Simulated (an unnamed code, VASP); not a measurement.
Two plane-wave programs on C

Contents of INCAR:

```
SYSTEM = C
ALGO = Fast
EDIFF = 1E-7
EDIFFG = -0.01
ENCUT = 900
GGA = PE
IBRION = 2
ISIF = 3
ISMEAR = -1
LASPH = .True.
LCHARG = .False.
LREAL = .False.
LWAVE = .False.
NELM = 60
NSW = 40
PREC = Accurate
SIGMA = 0.05
```

Contents of KPOINTS:

```
k-points
0
Gamma
  13 13 8
  0 0 0
```

Contents of POSCAR:

```
C
1.0
    2.1273203072     -1.2282824400      0.0000000000
    2.1273203072      1.2282824400      0.0000000000
   -1.3790696309      0.0000000000      3.5028300786
C
2
Direct
    0.1666444700      0.1666444700      0.9999069600
    0.8333555300      0.8333555300      0.0000930400
```

File input.yaml:

```yaml
crystal:
  lattice:
    - [2.1273203072, -1.22828244, 0.0]
    - [2.1273203072, 1.22828244, 0.0]
    - [-1.3790696309, 0.0, 3.5028300786]
  atoms:
    - { symbol: C, position: [0.16664447, 0.16664447, 0.99990696] }
    - { symbol: C, position: [0.83335553, 0.83335553, 9.304e-05] }
hamiltonian:
  xc: pbe
  pseudopotentials: { kind: paw }
kpoints:
  mp_grid: { grid: [13, 13, 8] }
scf:
  occupations: { method: fermi_dirac, width: 0.05 }
output:
  forces: true
  stress: true
  eigenvalues: true
  write_density: true
  write_potential: true
  elf: true
  volumetric_format: npy
relax:
  f_tol: 0.01
  max_steps: 40
  cell: { stress_tol: 0.05 }
```

This is a stacking variant of graphite.

Alike in both runs: task relaxation of cell and atoms; functional PBE; k mesh 13 × 13 × 8; occupations fermi-dirac, width 0.05 eV; no spin polarisation.

```csv
,VASP,unnamed code
version,VASP 6.6.1,unnamed code
potentials or method,"VASP PAW PBE potentials, release 64 (C)",unnamed-code PAW
plane-wave cutoff (eV),900,420
valence electrons in the cell,8,8
```

VASP gave:

* gap on the k mesh at the Fermi level, each at its own relaxed structure (eV): 1.29
* relaxed volume (Å³/atom): 10.67
* relaxed cell length with the largest relative difference (Å): 4.284
* energy change over the relaxation (meV/atom): -8

**Question.** What did the unnamed code give for the same quantities?

**Answer.** gap on the k mesh at the Fermi level, each at its own relaxed structure (eV): 1.37; relaxed volume (Å³/atom): 11.27; relaxed cell length with the largest relative difference (Å): 4.505; energy change over the relaxation (meV/atom): -10.

One of these differences is far larger than is usual between the two programs; its cause wasn't traced.

Caveats: the volume moved by over 15 %; this functional lacks dispersion, which binds the layers, so the pressure and a relaxed spacing across them are unreliable, and here the layers came unbound; an odd mesh through Γ misses points on the zone boundary, where band edges often lie (VASP); odd divisions of the mesh miss points on the zone boundary, where band edges often lie, so the gap on the mesh can be too wide (unnamed code); the plane-wave basis is chosen anew once the cell has moved, so the energies of steps on either side of that aren't comparable (unnamed code); the pressure holds a Pulay correction of +0.4 GPa for the finite cutoff (unnamed code).

How long it took:

- unnamed code: 57 s of wall time on 2 threads of an Arm Neoverse V1, started by `dft run input.yaml --threads 2 --pin off --max-ram 5632MiB --backend cpu --events-out ev --progress --plain --runs-dir out`.

Each time is that of a single run on a host shared with other jobs, which can slow it. The unnamed code's time covers its whole relaxation, of 22 steps. The unnamed code was a development build. These times show the scale of the cost.
